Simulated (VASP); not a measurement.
A run of VASP 6.6.1 is set up as follows.

File POSCAR:

```
NbRu
1.0
    3.1840000000      0.0000000000      0.0000000000
    0.0000000000      3.1840000000      0.0000000000
    0.0000000000      0.0000000000      3.1840000000
Ru Nb
1 1
Direct
    0.5033702889      0.4981542085      0.4956394472
   -0.0036664573      0.0020078518      0.0047437186
```

The input INCAR.step1:

```
SYSTEM = NbRu
PREC = Accurate
ENCUT = 520
ISMEAR = 1
SIGMA = 0.1
LREAL = .False.
LASPH = .True.
NELM = 80
NBANDS = 20
GGA = PE
ALGO = Normal
EDIFF = 1E-4
LWAVE = .True.
LCHARG = .False.
```

The input INCAR.step2:

```
SYSTEM = NbRu
PREC = Accurate
ENCUT = 520
EDIFF = 1E-6
ISMEAR = 1
SIGMA = 0.1
LREAL = .False.
LASPH = .True.
NELM = 80
ALGO = Normal
ISIF = 2
LWAVE = .False.
LCHARG = .False.
METAGGA = R2SCAN
LMIXTAU = .True.
IVDW = 12
VDW_S6 = 1.0
VDW_S8 = 0.78981345
VDW_A1 = 0.49484001
VDW_A2 = 5.73083694
NBANDS = 20
ISTART = 1
```

Contents of KPOINTS:

```
regular mesh
0
Gamma
  6 6 6
  0 0 0
```

Potentials or basis: VASP PAW PBE potentials, release 64 (Ru_pv, Nb_sv).

The run is started by

```sh
$ cat potpaw_PBE.64/Ru_pv/POTCAR potpaw_PBE.64/Nb_sv/POTCAR > POTCAR
$ cp INCAR.step1 INCAR
$ mpirun -np 1 vasp_std > vasp.out
$ cp INCAR.step2 INCAR
$ mpirun -np 1 vasp_std > vasp.out
```

(1) What does it give for the pressure?

(2) What does it give for the dispersion energy per atom?

Answers

(1) -7.8 GPa.

(2) -0.312 eV.

Caveat: the PAW data sets were made with another functional, which shifts forces and pressure a little; pairwise dispersion overbinds metals, which lowers pressure and volume.

Time and hardware: the r2SCAN+D3(BJ) single point behind this (2 atoms in its input) needed 86 s of wall time on one MPI rank of Intel Xeon Platinum 8488C (Sapphire Rapids). The host was shared with other jobs.
